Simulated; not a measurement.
# KAuF₆, a database entry at a rescaled volume

```xyz
8
Lattice="3.7569 2.1691 2.4441 -3.7569 2.1691 2.4441 0.0000 -4.3381 2.4441" Properties=species:S:1:pos:R:3 pbc="T T T"
K    -0.0004    0.0002    3.6665
Au    0.0000    0.0000    0.0000
F     0.0000   -2.9092    3.6826
F     2.5194    1.4546    3.6826
F    -2.5194    1.4546    3.6826
F    -2.5194   -1.4546    3.6498
F     0.0000    2.9092    3.6498
F     2.5194   -1.4546    3.6498
```

Level: r2SCAN, no spin polarisation; 500 eV; 5×5×5 Γ-centred mesh; cold occupations (width 0.2249 eV); the program, fixed geometry.

**Question.** Where is the largest force?

**Answer.** The largest is on F4 (and as large on other atoms): 0.81 eV/Å, components (-0.70, -0.40, 0.04). It makes 142° with the line to a nearest neighbour, Au2 at 1.89 Å, pointing away from it.

**Question.** What is the character of the valence top and the conduction bottom?

**Answer.** Within 0.7 eV of the edges, the states project mainly on F p (72 %) and Au d (26 %) below the gap and on F p (55 %) and Au d (42 %) above it.

**Question.** Is there a gap, and of what kind?

**Answer.** The gap is 2.93 eV, indirect (the least direct gap found is 3.03 eV). A semilocal functional usually gives too small a gap.

**Question.** Describe some of the short contacts.

**Answer.** Au–F at 1.89 Å: least valence density 1.08 e/Å³ and ELF 0.27 there. K–F at 2.82 Å: least valence density 0.08 e/Å³ and ELF 0.02 there, a closed-shell (ionic or weak) contact. These are pseudo-fields; inside the PAW spheres they differ from the all-electron ones.

**Question.** Is the cell too large or too small?

**Answer.** The pressure is 3.1 GPa (compression positive), so with the atoms held at these fractions the cell would first expand; the forces are large, so a full relaxation may end otherwise. The principal stresses 0.7, 4.3, 4.3 GPa differ, so its shape would change too.

Origin: a database entry at a rescaled volume. Caveats: no spin-orbit coupling, which can shift this gap by tenths of an eV; wide smearing.

The run behind this (8 atoms in its input) took 62 s of wall time on one thread (processor not recorded). The program was a development build.
